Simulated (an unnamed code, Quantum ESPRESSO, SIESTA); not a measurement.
One calculation of SiRu, 3 ways

```xyz
2
Lattice="2.9161 0.0000 0.0000 0.0000 2.9161 0.0000 0.0000 0.0000 2.9161" Properties=species:S:1:pos:R:3 pbc="T T T"
Ru    0.0000    0.0000    0.0000
Si    1.4581    1.4581    1.4581
```

The cell comes from a database or a generator and needn't be the stable form of this composition.

Alike in all runs: task equation of state; functional PBEsol; k mesh 9 × 9 × 9; occupations fermi-dirac, width 0.05 eV; no spin polarisation; no spin-orbit coupling.

| program and potentials | plane-wave cutoff (eV) | notes | equilibrium volume (Å³/atom) | bulk modulus (GPa) |
| --- | --- | --- | --- | --- |
| Quantum ESPRESSO, GBRV 1.5 PBEsol | 612 | - | ? | ? |
| SIESTA, files PseudoDojo sr-pbesol-0.4.1-standard, DZP (energy shift 0.003 Ry; two zetas on semicore shells) | - | atomic basis | 12.46 | 270.9 |
| unnamed code, all-electron LAPW, scalar-relativistic | - | - | 12.33 | 278.5 |

Problem. Estimate from the other rows what the run with Quantum ESPRESSO, GBRV 1.5 PBEsol gave.

Solution. Equilibrium volume 12.32 Å³/atom; bulk modulus 279.0 GPa. The other rows, which needn't bracket it: equilibrium volume 12.33 to 12.46; bulk modulus 270.9 to 278.5.

The unnamed code was a development build. Quantum ESPRESSO was version 7.5.
